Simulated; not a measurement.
# CsCl: under pressure

Aim: for CsCl, follow cell and modes under pressure.

Method: DFT PBE, scalar-relativistic, plane waves, PAW.

4 further runs of the same task are left out: 4 set aside as unsound or not needed.

### Step 1. The structure to begin with

It takes space group Pm-3m (No. 221, cubic). The conventional cell has a = 4.206 Å, b = 4.206 Å, c = 4.206 Å, α = 90.00°, β = 90.00°, γ = 90.00°. Around Cs (site symmetry m-3m) lie 8 Cl at 3.64 Å. Around Cl (site symmetry m-3m) lie 8 Cs at 3.64 Å.

As a file:

```
Cs Cl
1.0
     4.20565    0.00000    0.00000
     0.00000    4.20565    0.00000
     0.00000    0.00000    4.20565
Cs Cl
1 1
Direct
  0.00000 0.00000 0.00000
  0.50000 0.50000 0.50000
```

This cell was relaxed beforehand with the same method: volume 37.19 Å³/atom, gap on the mesh 5.01 eV.

### Step 2. The cell under 1 GPa

At a set pressure the run lowers the enthalpy E + PV, so the energy alone may rise along the way.

File input.yaml:

```yaml
crystal:
  lattice:
    - [4.2056484485, 0.0, 0.0]
    - [0.0, 4.2056484485, 0.0]
    - [0.0, 0.0, 4.2056484485]
  atoms:
    - { symbol: Cs, position: [0.0, 0.0, 0.0] }
    - { symbol: Cl, position: [0.5, 0.5, 0.5] }
basis:
  ecutwfc: 420
kpoints:
  mp_grid: { grid: [6, 6, 6] }
hamiltonian:
  xc: pbe
scf:
  occupations: { method: fixed }
output:
  forces: true
  stress: true
  eigenvalues: true
relax:
  adjacent_minimum: "off"
  f_tol: 0.001
  max_steps: 60
  cell: { stress_tol: 0.02, p_target: 1.0 }
```

Launch:

```
dft run input.yaml --threads 1 --pin off --max-ram 1228MiB --backend cpu --events-out ev --progress --plain --runs-dir out
```

Output:

```text
Warning: RAYON_NUM_THREADS=1 ignored (pool sized by the plan → 1); use --threads N
Engine: dft, x86_64-unknown-linux-gnu
Pseudopotentials: kind: paw
Pseudopotential: Cs, paw, valence charge 9, recommended cutoff 420 eV (normal), Cs.paw
Pseudopotential: Cl, paw, valence charge 7, recommended cutoff 420 eV (normal), Cl.paw
Functional definition: PBE
  parameter kappa = 0.804
  parameter beta = 0.06672455060314922
  exchange = pbe_x(kappa = kappa, mu = beta*pi^2/3)
  correlation = pbe_c(beta = beta)
Crystal: 2 atoms, lattice volume = 74.387 Å³
Basis set: ecut = 420 eV, 1419 PW (Γ), exchange–correlation on 60×60×60 points (8 copies of the dense FFT grid, shifted against one another)
Bands: 12, of which v1, the nominal top of the filled ones, is band 8 counted from 1 (7 counted from 0)
Symmetry: 48 space group operations
Space group: Pm-3m (ITA 221), of the structure as read, at distance tolerance 4.2e-5 Å
k-points: 20 of 216
Non-local potential: Cs, projectors of the file, l = 0: 3, l = 1: 2, l = 2: 2, l = 3: 2
Non-local potential: Cl, projectors of the file, l = 0: 2, l = 1: 2, l = 2: 2
PAW form: soft (Blöchl's): semilocal exchange-correlation on the pseudo side does not see the compensation charge
PAW one-centre angular grid: Cs, 194 points (default); XC on 64 Gauss nodes
PAW one-centre angular grid: Cl, 110 points (default); XC on 64 Gauss nodes
Initial density: superposition of atomic densities (neutral atoms: chi_scale 0, normalization atom), corrected by the library's trained network
Initial wavefunctions: pseudopotential atomic-orbital guess
Functional: x = pbe(κ = 0.804, μ = 0.2195149727645171), c = pbe(β = 0.06672455060314922)
SCF iter   1: F=—  HF=-6754.133552 eV  |F-HF|=—  |Δ(HF+E_count)|=         —  Δρ=2.74e-4  dr2=7.03e-5  ethr=1.77e-3  ⟨swp⟩=6.2  Hψ=1357  notcnv=0  defer=32
preconditioner: auto → none  [insulator: Δε(μ)=5.015 eV  Ē_g=12.007 eV  n_scr=6 (ndim 8)  ℏωp=16.1 eV  f_vac=0.000  ε∞_Penn≈2.8]
SCF iter   2: F=—  HF=-6754.133947 eV  |F-HF|=—  |Δ(HF+E_count)|=   3.95e-4  Δρ=1.51e-4  dr2=1.87e-5  ethr=4.39e-7  ⟨swp⟩=3.0  Hψ=699  notcnv=0  defer=35
SCF iter   3: F=—  HF=-6754.134026 eV  |F-HF|=—  |Δ(HF+E_count)|=   7.90e-5  Δρ=8.07e-5  dr2=7.29e-6  ethr=1.17e-7  ⟨swp⟩=2.0  Hψ=425  notcnv=0  defer=35
SCF iter   4: F=—  HF=-6754.134024 eV  |F-HF|=—  |Δ(HF+E_count)|=   1.89e-6  Δρ=1.82e-5  dr2=1.92e-7  ethr=4.56e-8  ⟨swp⟩=2.0  Hψ=317  notcnv=0  defer=35
iter 5 did not close the SCF: its close was put off for the readings that it lacked (scf_convergence_deferred on its scf_iter line)
SCF iter   5: F=-6754.134025 eV  HF=-6754.134025 eV  |F-HF|=1.01e-8  |Δ(HF+E_count)|=   1.45e-6  Δρ=3.17e-6  dr2=9.21e-9  ethr=1.20e-9  ⟨swp⟩=2.0  Hψ=400  notcnv=0  defer=35
SCF iter   6: F=-6754.134025 eV  HF=-6754.134025 eV  |F-HF|=1.09e-11  |Δ(HF+E_count)|=   1.50e-8  Δρ=3.68e-7  dr2=1.06e-10  ethr=5.75e-11  ⟨swp⟩=6.5  Hψ=1477  notcnv=0
SCF 1 converged in 6 iterations: F = -6754.134025 eV  dr2 = 1.06e-10
relax step   1: F+E_penalty+E_count = -6754.13402538 eV  Δ(F+E_penalty+E_count) = +0.000e0 eV  max|allowed force component| = 8.464e-30 eV/Å  Δτ_max = 0.0000 Å  P = +0.005 GPa  Ω = 74.387 Å³  (6 SCF iters, dr2 threshold 1.00e-7 eV, accepted)
Crystal: 2 atoms, lattice volume = 72.478 Å³
Basis set: ecut = 420 eV, 1365 PW (Γ), exchange–correlation on 60×60×60 points (8 copies of the dense FFT grid, shifted against one another)
Initial density: handed on by an earlier stage of this run
Initial wavefunctions: those handed on with the density
iter 1 solved again at ethr=4.41e-6 eV; its pass at ethr=3.10e-3 eV (dr2=7.05e-4 eV) is discarded
SCF iter   1: F=—  HF=-6754.131913 eV  |F-HF|=—  |Δ(HF+E_count)|=         —  Δρ=6.22e-4  dr2=7.01e-4  ethr=4.41e-6  ⟨swp⟩=1.8  Hψ=1497  notcnv=0  defer=36
preconditioner: auto → none  [insulator: Δε(μ)=5.089 eV  Ē_g=12.053 eV  n_scr=6 (ndim 8)  ℏωp=16.3 eV  f_vac=0.000  ε∞_Penn≈2.8]
SCF iter   2: F=—  HF=-6754.131670 eV  |F-HF|=—  |Δ(HF+E_count)|=   2.43e-4  Δρ=3.37e-4  dr2=7.05e-5  ethr=4.38e-6  ⟨swp⟩=2.3  Hψ=415  notcnv=0  defer=36
SCF iter   3: F=—  HF=-6754.131654 eV  |F-HF|=—  |Δ(HF+E_count)|=   1.66e-5  Δρ=1.24e-4  dr2=9.16e-6  ethr=4.41e-7  ⟨swp⟩=2.0  Hψ=369  notcnv=0  defer=18
SCF iter   4: F=-6754.131654 eV  HF=-6754.131654 eV  |F-HF|=1.03e-7  |Δ(HF+E_count)|=   5.06e-7  Δρ=1.10e-5  dr2=9.37e-8  ethr=1.25e-9  ⟨swp⟩=6.3  Hψ=1659  notcnv=0
SCF 2 converged in 4 iterations: F = -6754.131654 eV  dr2 = 9.37e-8
relax step   2: F+E_penalty+E_count = -6754.13165413 eV  Δ(F+E_penalty+E_count) = +2.371e-3 eV  max|allowed force component| = 5.391e-30 eV/Å  Δτ_max = 0.0000 Å  P = +0.405 GPa  Ω = 72.478 Å³  energy of the carried Pulay correction = +8.482e-6 eV  (4 SCF iters, dr2 threshold 2.00e-7 eV, accepted)
Crystal: 2 atoms, lattice volume = 69.813 Å³
Basis set: ecut = 420 eV, 1357 PW (Γ), exchange–correlation on 60×60×60 points (8 copies of the dense FFT grid, shifted against one another)
iter 1 solved again at ethr=8.29e-6 eV; its pass at ethr=3.10e-3 eV (dr2=1.33e-3 eV) is discarded
SCF iter   1: F=—  HF=-6754.120017 eV  |F-HF|=—  |Δ(HF+E_count)|=         —  Δρ=8.71e-4  dr2=1.32e-3  ethr=8.29e-6  ⟨swp⟩=2.0  Hψ=1517  notcnv=0  defer=34
preconditioner: auto → none  [insulator: Δε(μ)=5.247 eV  Ē_g=12.138 eV  n_scr=6 (ndim 8)  ℏωp=16.6 eV  f_vac=0.000  ε∞_Penn≈2.9]
SCF iter   2: F=—  HF=-6754.119563 eV  |F-HF|=—  |Δ(HF+E_count)|=   4.53e-4  Δρ=4.80e-4  dr2=1.34e-4  ethr=8.23e-6  ⟨swp⟩=2.6  Hψ=423  notcnv=0  defer=36
SCF iter   3: F=—  HF=-6754.119533 eV  |F-HF|=—  |Δ(HF+E_count)|=   2.99e-5  Δρ=1.78e-4  dr2=1.81e-5  ethr=8.40e-7  ⟨swp⟩=2.0  Hψ=369  notcnv=0  defer=27
SCF iter   4: F=—  HF=-6754.119535 eV  |F-HF|=—  |Δ(HF+E_count)|=   1.69e-6  Δρ=1.69e-5  dr2=2.01e-7  ethr=1.13e-7  ⟨swp⟩=2.7  Hψ=404  notcnv=0  defer=34
SCF iter   5: F=-6754.119535 eV  HF=-6754.119535 eV  |F-HF|=2.78e-8  |Δ(HF+E_count)|=   2.55e-7  Δρ=4.24e-6  dr2=1.10e-8  ethr=1.25e-9  ⟨swp⟩=7.7  Hψ=1514  notcnv=0
SCF 3 converged in 5 iterations: F = -6754.119535 eV  dr2 = 1.10e-8
relax step   3: F+E_penalty+E_count = -6754.11953535 eV  Δ(F+E_penalty+E_count) = +1.212e-2 eV  max|allowed force component| = 7.231e-31 eV/Å  Δτ_max = 0.0000 Å  P = +1.079 GPa  Ω = 69.813 Å³  energy of the carried Pulay correction = +2.069e-5 eV  (5 SCF iters, dr2 threshold 2.00e-7 eV, accepted)
Crystal: 2 atoms, lattice volume = 70.114 Å³
iter 1 solved again at ethr=1.39e-7 eV; its pass at ethr=3.10e-3 eV (dr2=2.23e-5 eV) is discarded
SCF iter   1: F=—  HF=-6754.121497 eV  |F-HF|=—  |Δ(HF+E_count)|=         —  Δρ=9.82e-5  dr2=1.71e-5  ethr=1.39e-7  ⟨swp⟩=2.0  Hψ=1457  notcnv=0  defer=6
preconditioner: auto → none  [insulator: Δε(μ)=5.275 eV  Ē_g=12.149 eV  n_scr=6 (ndim 8)  ℏωp=16.6 eV  f_vac=0.000  ε∞_Penn≈2.9]
SCF iter   2: F=—  HF=-6754.121485 eV  |F-HF|=—  |Δ(HF+E_count)|=   1.18e-5  Δρ=5.41e-5  dr2=1.68e-6  ethr=1.07e-7  ⟨swp⟩=2.8  Hψ=382  notcnv=0
SCF iter   3: F=—  HF=-6754.121478 eV  |F-HF|=—  |Δ(HF+E_count)|=   6.87e-6  Δρ=1.99e-5  dr2=2.29e-7  ethr=1.05e-8  ⟨swp⟩=2.0  Hψ=333  notcnv=0
SCF iter   4: F=-6754.121478 eV  HF=-6754.121478 eV  |F-HF|=1.88e-9  |Δ(HF+E_count)|=   1.40e-8  Δρ=1.78e-6  dr2=2.07e-9  ethr=9.64e-11  ⟨swp⟩=4.8  Hψ=1501  notcnv=0
SCF 4 converged in 4 iterations: F = -6754.121478 eV  dr2 = 2.07e-9
relax step   4: F+E_penalty+E_count = -6754.12147834 eV  Δ(F+E_penalty+E_count) = -1.943e-3 eV  max|allowed force component| = 1.175e-30 eV/Å  Δτ_max = 0.0000 Å  P = +0.995 GPa  Ω = 70.114 Å³  energy of the carried Pulay correction = +1.929e-5 eV  (4 SCF iters, dr2 threshold 1.54e-8 eV, accepted)
Initial wavefunctions: pseudopotential atomic-orbital guess (no wavefunctions were taken with the density)
iter 1 solved again at ethr=1.56e-7 eV; its pass at ethr=3.10e-3 eV (dr2=2.49e-5 eV) is discarded
SCF iter   1: F=—  HF=-6754.121466 eV  |F-HF|=—  |Δ(HF+E_count)|=         —  Δρ=1.01e-5  dr2=9.94e-9  ethr=1.56e-7  ⟨swp⟩=3.1  Hψ=2042  notcnv=0  defer=36
eigensolver tolerance schedule: the retry pair's looser diagonalisation over-reported the residual by 2505.24 of it (diagonalisation noise at 0.14 of the residual, at the tolerance the schedule requests for it); recorded, not acted on — ethr = c·dr2/N_el stays at c = 1.0e-1
preconditioner: auto → none  [insulator: Δε(μ)=5.271 eV  Ē_g=12.147 eV  n_scr=6 (ndim 8)  ℏωp=16.6 eV  f_vac=0.000  ε∞_Penn≈2.9]
SCF iter   2: F=—  HF=-6754.121460 eV  |F-HF|=—  |Δ(HF+E_count)|=   6.20e-6  Δρ=5.16e-6  dr2=3.21e-9  ethr=6.21e-11  ⟨swp⟩=2.8  Hψ=451  notcnv=0  defer=31
SCF iter   3: F=—  HF=-6754.121460 eV  |F-HF|=—  |Δ(HF+E_count)|=   1.12e-8  Δρ=1.55e-6  dr2=1.14e-9  ethr=2.01e-11  ⟨swp⟩=2.0  Hψ=380  notcnv=0  defer=31
SCF iter   4: F=—  HF=-6754.121460 eV  |F-HF|=—  |Δ(HF+E_count)|=  1.46e-10  Δρ=2.60e-7  dr2=3.48e-11  ethr=7.14e-12  ⟨swp⟩=2.1  Hψ=309  notcnv=0  defer=31
SCF iter   5: F=-6754.121460 eV  HF=-6754.121460 eV  |F-HF|=4.55e-12  |Δ(HF+E_count)|=  4.64e-11  Δρ=4.93e-8  dr2=3.97e-13  ethr=1.00e-12  ⟨swp⟩=8.1  Hψ=1767  notcnv=0
SCF 5 converged in 5 iterations: F = -6754.121460 eV  dr2 = 3.97e-13
relax step   5: F+E_penalty+E_count = -6754.12146030 eV  Δ(F+E_penalty+E_count) = +1.804e-5 eV  max|allowed force component| = 2.465e-31 eV/Å  Δτ_max = 0.0000 Å  P = +0.995 GPa  Ω = 70.114 Å³  stress off target by 4.84e-3 GPa  SCF on the basis re-selected at this cell (its energy is not comparable with the rows above)  (5 SCF iters)
basis re-selected at this cell: Δ(F+E_penalty+E_count) = +1.804e-5 eV, ΔP = +0.000 GPa vs the last step (what re-selecting the basis moved, of the pressure what is left beyond the Pulay correction that the steps carried, after the strain that the cell walked since its last selection, with what the two solves' SCF thresholds leave and, on support functions, any second-order correction that the steps lacked; it is no measure of the basis error at this ecutwfc). This SCF's stress stands 4.84e-3 GPa from its target on what of the cell is left free (relax.cell.stress_tol is 2.00e-2 GPa) and its largest allowed force component is 2.47e-31 eV/Å (relax.f_tol is 1.00e-3 eV/Å): within both
SCF converged after 5 iterations
Free energy (F): -6754.121460 eV
Harris-Foulkes:  -6754.121460 eV  (|F-HF|=4.55e-12)
Internal energy: -6754.121460 eV  (E = F + TS)
E sigma→0 (E₀):  -6754.121460 eV
Fermi energy:    3.010110 eV
--- Per-component energies (eV) ---
  E_band       = -54.124943
  E_kinetic    = 304.693129
  E_local      = -426.740794  (includes V_loc(G=0)·N_el)
  E_nonlocal   = 58.561931
  E_hartree    = 138.565150
  E_xc         = -282.736510
  E_vxc        = -250.172320  (∫ρ·V_xc dr)
  E_paw        = -5726.014130  (= ΣΔE_a)
  E_vpaw       = -17.597279  (= ΣTr[D̂ρ^β])
  E_aug_tail   = 0.000089  (compensation charges beyond the density's cutoff)
  E_ewald      = -820.450325
  E_smearing   = -0.000000  (= −TS)
  E_closure    = 0.000000  (closes the sum)
  Σ components = -6754.121460   (vs F -6754.121460, Δ=0.00e0)
--- Forces (eV/Å), atoms counted from 1 ---
  atom   1  Cs    -0.00000000     0.00000000     0.00000000
  atom   2  Cl     0.00000000     0.00000000    -0.00000000
  max |Σ_I F_I| component: 5.59e-31 eV/Å
--- Stress (GPa, compression-positive) ---
        0.995164      -0.000000      -0.000000
       -0.000000       0.995164       0.000000
       -0.000000       0.000000       0.995164
  P = ⅓ Tr σ = 0.9952 GPa (9.952 kbar)
--- Band table (eV; the first three rows and the last of 20) ---
  k-point 0: bands = ["-16.3498", "-9.1653", "-2.8415", "-2.8415", "-2.8415", "3.0101", "3.0101", "3.0101", "8.2806", "8.4139", "8.4139", "13.0379"]
  k-point 1: bands = ["-16.3296", "-9.1752", "-2.9888", "-2.8070", "-2.8070", "2.6652", "2.9544", "2.9544", "8.5958", "8.8763", "9.0850", "12.8049"]
  k-point 2: bands = ["-16.2885", "-9.1980", "-3.2522", "-2.7359", "-2.7359", "2.0954", "2.8383", "2.8383", "9.0738", "9.9952", "10.7802", "12.5624"]
  k-point 19: bands = ["-16.1321", "-8.9996", "-3.3731", "-3.3731", "-3.3731", "1.9217", "1.9217", "1.9217", "11.5141", "11.5141", "11.5141", "13.4562"]
--- Relaxed structure (4 steps of the walk, 4 accepted, 1 SCFs on fresh bases) ---
  F+E_penalty+E_count = -6754.12146030 eV   max|allowed force component| = 2.465e-31 eV/Å   (the final SCF, on the basis selected at the relaxed cell)
  cell:  # Å, volume = 70.1139 Å³
    - [4.123520164092686, 6.5802606433230555e-34, -3.8518598887744713e-34]
    - [6.5802606433230555e-34, 4.123520164092686, 6.419766481290786e-35]
    - [-5.135813185032629e-34, 6.419766481290786e-35, 4.123520164092686]
  atoms:
    - { symbol: Cs, position: [-3.0529258733152545e-35, 2.683235630929507e-36, 2.8621180063072796e-36] }
    - { symbol: Cl, position: [0.5, 0.5, 0.5] }
```

Wall time 6.1 s (1 thread of an x86-64 CPU, shared host); peak memory 0.46 GiB.

Relaxation path:

```csv
step,E - E(step 1) (eV/cell),largest force component (eV/Å),pressure (GPa),volume (Å³)
1,0.0000,0.0000,0.00,74.39
2,0.0024,0.0000,0.40,72.48
3,0.0145,0.0000,1.08,69.81
4,0.0125,0.0000,1.00,70.11
5,0.0126,0.0000,1.00,70.11
```

Step 1 is the start. Step 5 repeats the geometry before it on a plane-wave basis chosen anew for that cell, so its energy need not be comparable with the rows above.

«Before» is this run's own start.

|  | before | after | change |
| --- | --- | --- | --- |
| a (Å) | 4.206 | 4.124 | -2.0 % |
| b (Å) | 4.206 | 4.124 | -2.0 % |
| c (Å) | 4.206 | 4.124 | -2.0 % |
| volume (Å³/atom) | 37.19 | 35.06 | -5.7 % |
| shortest distance (Å) | 3.642 | 3.571 | -2.0 % |
| space group (0.01 Å) | Pm-3m | Pm-3m | same |

Forces and stress were held to the start's 48 operations: a distortion of lower symmetry was not tested.

### Step 3. The same system, input altered

File input.yaml:

```yaml
crystal:
  lattice:
    - [4.1235201641, 0.0, 0.0]
    - [0.0, 4.1235201641, 0.0]
    - [0.0, 0.0, 4.1235201641]
  atoms:
    - { symbol: Cs, position: [0.0, 0.0, 0.0] }
    - { symbol: Cl, position: [0.5, 0.5, 0.5] }
basis:
  ecutwfc: 420
kpoints:
  mp_grid: { grid: [6, 6, 6] }
hamiltonian:
  xc: pbe
  hubbard: { sites: [{ species: Cs, l: f, u_eff: 30.0 }] }
scf:
  occupations: { method: fixed }
  max_iter: 100
output:
  forces: true
  eigenvalues: true
  stress: true
```

Launch:

```
dft run input.yaml --threads 1 --pin off --max-ram 1228MiB --backend cpu --events-out ev --progress --plain --runs-dir out
```

Output:

```text
Error: inconsistent input (hamiltonian.hubbard.sites[].l, hamiltonian.hubbard.sites[].shell): the file of Cs doesn't list 4f, and it can't be added: PBE doesn't bind the shell 4f of the free atom, whose level lies at +0.78 eV. Type an atom or ion with it (hamiltonian.pseudopotentials.projection_atoms), take another file or name another shell
```

Wall time 0.2 s (1 thread, shared host); peak memory 0.12 GiB.

### Step 4. Why it ended so

The program refused the input before any cycle. Its message: «inconsistent input (hamiltonian.hubbard.sites[].l, hamiltonian.hubbard.sites[].shell): the file of Cs doesn't list 4f, and it can't be added: PBE doesn't bind the shell 4f of the free atom, whose level lies at +0.78 eV ...»

The suspect setting: hamiltonian.hubbard.sites is [{species: Cs, l: f, u_eff: 30.0}]. The Hubbard term names a species or shell that the system's potentials don't have.

Remedy: delete hamiltonian.hubbard.sites.

(Part 1 of 2 ends here.)
